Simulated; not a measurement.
# Relaxation of MgPd

Method: DFT PBE, scalar-relativistic, plane waves, PAW. Run with 420 eV cutoff, 14×14×14 k-mesh, Gaussian smearing of 0.10 eV, no spin polarisation.

What was changed in MnPd: Mn → Mg on all its sites, cell and atoms relaxed.

Input:

```yaml
crystal:
  lattice:
    - [3.1388071821, 0.0, 0.0]
    - [0.0, 3.1388071821, 0.0]
    - [0.0, 0.0, 3.1388071821]
  atoms:
    - { symbol: Mg, position: [0.0, 0.0, 0.0] }
    - { symbol: Pd, position: [0.5, 0.5, 0.5] }
basis:
  ecutwfc: 420
kpoints:
  mp_grid: { grid: [14, 14, 14] }
hamiltonian:
  xc: pbe
scf:
  occupations: { method: gaussian, width: 0.1 }
output:
  forces: true
  stress: true
  eigenvalues: true
relax:
  adjacent_minimum: "off"
  f_tol: 0.01
  max_steps: 60
  cell: { stress_tol: 0.1 }
```

F is the free energy. Steps run on the plane waves of an earlier cell, but the last one, and at times one on the way, on a freshly chosen basis, so a repeated geometry can differ a little in energy.

Steps:

```
step F − F(1) (eV) largest force component (eV/Å) V (Å³/atom) P (GPa)
   1         0.0000                           0.000       15.462     4.62
   2        -0.0188                           0.000       16.272    -0.59
   3        -0.0192                           0.000       16.176    -0.05
   4        -0.0195                           0.000       16.176    -0.06
```

Relaxed structure:

```yaml
crystal:
  lattice:
    - [3.18641, 0.00000, 0.00000]
    - [0.00000, 3.18641, 0.00000]
    - [0.00000, 0.00000, 3.18641]
  atoms:
    - { symbol: Mg, position: [0.00000, 0.00000, 0.00000] }
    - { symbol: Pd, position: [0.50000, 0.50000, 0.50000] }
```

The structure is cubic, space group Pm-3m (No. 221). The conventional cell has a = 3.186 Å, b = 3.186 Å, c = 3.186 Å, α = 90.00°, β = 90.00°, γ = 90.00°. Mg (site symmetry m-3m) is surrounded by 8 Pd at 2.76 Å. Around Pd (site symmetry m-3m) lie 8 Mg at 2.76 Å.

The run converged. The run took of the order of 16 core-seconds.